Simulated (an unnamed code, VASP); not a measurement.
## TaC: VASP beside the unnamed code

```xyz
2
Lattice="-0.0010 2.2312 2.2366 2.2523 -0.0027 2.2383 2.2495 2.2301 0.0001" Properties=species:S:1:pos:R:3 pbc="T T T"
Ta    0.0148   -0.0183   -0.0188
C     2.2356    2.2476    2.2563
```

Change from the starting cell: all atoms moved at random, cell strained at random.

Alike in both runs: task single point; functional PBE; k mesh 14 × 14 × 14; occupations gaussian, width 0.1 eV; no spin polarisation.

```csv
,VASP,unnamed code
version,VASP 6.6.1,unnamed code
potentials or method,"VASP PAW PBE potentials, release 64 (Ta_pv, C)","scalar-relativistic, plane waves, PAW"
plane-wave cutoff (eV),520,420
valence electrons in the cell,15,17
```

|  | VASP | unnamed code | unnamed code less VASP |
| --- | --- | --- | --- |
| gap on the k mesh at the Fermi level (eV) | none | none | - |
| pressure (GPa) | 0.2 | -0.5 | -0.63 |
| largest component of the traceless stress (GPa) | 2.70 | 2.66 | -0.035 |
| rms of the force components (eV/Å) | 0.410 | 0.410 | 0.0000 |

Atom by atom the forces differ by 0.000 eV/Å (rms over components). A gap of «none» marks a metal or a gap that the smearing closes. With one functional, cell and mesh, what is left measures potentials, basis and numerics. The two sets of potentials don't hold the same shells in valence.

Spin-orbit coupling is left out, which matters for the levels of Ta.

Cost of the runs:

- unnamed code: 83 s of wall time on 1 thread (processor not recorded), started by `dft run input.yaml --threads 1 --pin off --max-ram 1331MiB --backend cpu --events-out ev --progress --plain --runs-dir out`.

Each run was timed once on a host shared with other jobs, which can slow it. A run may also have computed things that aren't shown. The unnamed code was a development build.
